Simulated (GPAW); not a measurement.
# LaCoO3 in GPAW: convergence with plane-wave cutoff (eV)

Input of the first run (plane-wave cutoff (eV) 300); the others differ in this setting and in those tied to it:

run.py

```python
from ase.dft.bandgap import bandgap
from ase.io import read, write
from ase.units import GPa
from gpaw import GPAW, PW

atoms = read('LaCoO3.xyz')
atoms.set_initial_magnetic_moments([0.0, 2.0, 0.0, 0.0, 0.0])

calc = GPAW(mode=PW(300),
            xc='LDA',
            kpts={'size': (5, 5, 5), 'gamma': True},
            occupations={'name': 'fermi-dirac', 'width': 0.05},
            nbands=39,
            convergence={'density': 1e-05, 'energy': 1e-05},
            maxiter=100,
            txt='gpaw.txt')
atoms.calc = calc
energy = atoms.get_potential_energy()
forces = atoms.get_forces()
stress = atoms.get_stress()
calc.write('gs.gpw')
write('result.traj', atoms)
print(f'Energy: {energy:.6f} eV')
print('Forces (eV/A):')
print(forces.round(4))
print('Stress (GPa):', (stress / GPa).round(3))
print('Moments:', calc.get_magnetic_moments().round(3))
print('Fermi level:', round(calc.get_fermi_level(), 4), 'eV')
print(f'Gap: {bandgap(calc)[0]:.4f} eV, direct: {bandgap(calc, direct=True)[0]:.4f} eV')
```

The input LaCoO3.xyz:

```xyz
5
Lattice="3.8200000000 0.0000000000 0.0000000000 0.0000000000 3.8200000000 0.0000000000 0.0000000000 0.0000000000 3.8200000000" Properties=species:S:1:pos:R:3 pbc="T T T"
La     0.0000000000      0.0000000000      0.0000000000
Co     1.9100000000      1.9100000000      1.9100000000
O      1.9100000000      0.0000000000      1.9100000000
O      0.0000000000      1.9100000000      1.9100000000
O      1.9100000000      1.9100000000      0.0000000000
```

Potentials or basis: the program's PAW data sets (release 1.2.1) made for this functional, pw.

Run with:

```sh
$ OMP_NUM_THREADS=1 python run.py
```

Measurements of this composition are mostly on another form, of space group No. 167.

Hardware: 1 thread of Arm Neoverse V1 (shared host).

Q: The values tried are 300, 350, 400, 500, 600, 700, 800, 1000, 1200, loosest first. From which on does the pressure stay within 0.1 GPa of the tightest run that finished?

A: From 1000 on.

```
plane-wave cutoff (eV)  energy less the tightest run, at zero smearing (meV/atom)  pressure (GPa)  largest site moment (μB)  SCF cycles  CPU time (s)  peak memory (GiB)
                   300                                                    4437.38         -169.22                      0.96          13            18               0.17
                   350                                                    2360.18         -113.57                      0.97          13            25               0.17
                   400                                                    1197.78          -73.74                      0.97          13            27               0.18
                   500                                                     285.08          -32.66                      0.97          13            28               0.19
                   600                                                      56.24          -17.24                      0.97          13            48               0.21
                   700                                                      11.12          -13.06                      0.97          13            51               0.22
                   800                                                       3.13          -12.14                      0.97          13            53               0.24
                  1000                                                       0.78          -11.96                      0.97          13            80               0.28
                  1200                                                       0.00          -11.94                      0.97          13            89               0.34
```

Against the tightest run, the energy stays within 1 meV/atom from 1000 on; the largest site moment stays within 0.02 μB from 300 on. The tightest run that finished is the yardstick and may itself not be fully converged.

Caveat, for the tightest run too: one-centre terms of the f shell are cut off; a cell with one magnetic atom can't hold antiferromagnetic order, which such compounds often take; semilocal functionals often make such compounds metallic where correlation or magnetic order opens a gap, which also shifts bond lengths. Spin-orbit coupling is left out, which matters for the levels of La.
